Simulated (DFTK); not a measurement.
SiRu:

```
Ru Si
1.0
     2.91612    0.00000    0.00000
     0.00000    2.91612    0.00000
     0.00000    0.00000    2.91612
Ru Si
1 1
Cartesian
  0.0000 0.0000 0.0000
  1.4581 1.4581 1.4581
```

The cell comes from a database or a generator and needn't be the stable form of this composition.

Program: DFTK 0.8.2. Alike in all runs: task band structure; potentials or basis SG15 1.2 (PBE); no spin polarisation; cell as given; k mesh 9 × 9 × 9; cutoff (eV) 1225; smearing fermi-dirac 0.05 eV.

Q: Order these runs on this cell by their pressure, lowest first.
A. level TASK
B. level PBEsol
C. level TPSS
D. level LDA
E. level SCAN

A: E (-4.6 GPa), D (-3.0 GPa), B (0.0 GPa), A (1.8 GPa), C (3.3 GPa).

Caveats: the potentials were made for another functional, which shifts forces and pressure; the program warned that the kinetic-energy density falls under its von Weizsäcker bound, which can give unphysical results (some runs).

Timing: 5 timed runs behind this (inputs of 2 atoms) needed 71 s to 7 min of wall time each (median 2.8 min), on one thread of Intel Xeon 6975P-C (Granite Rapids). For example: LDA band structure, 71 s; TPSS band structure, 7 min. This isn't a like-for-like benchmark. The hosts were shared with other jobs.
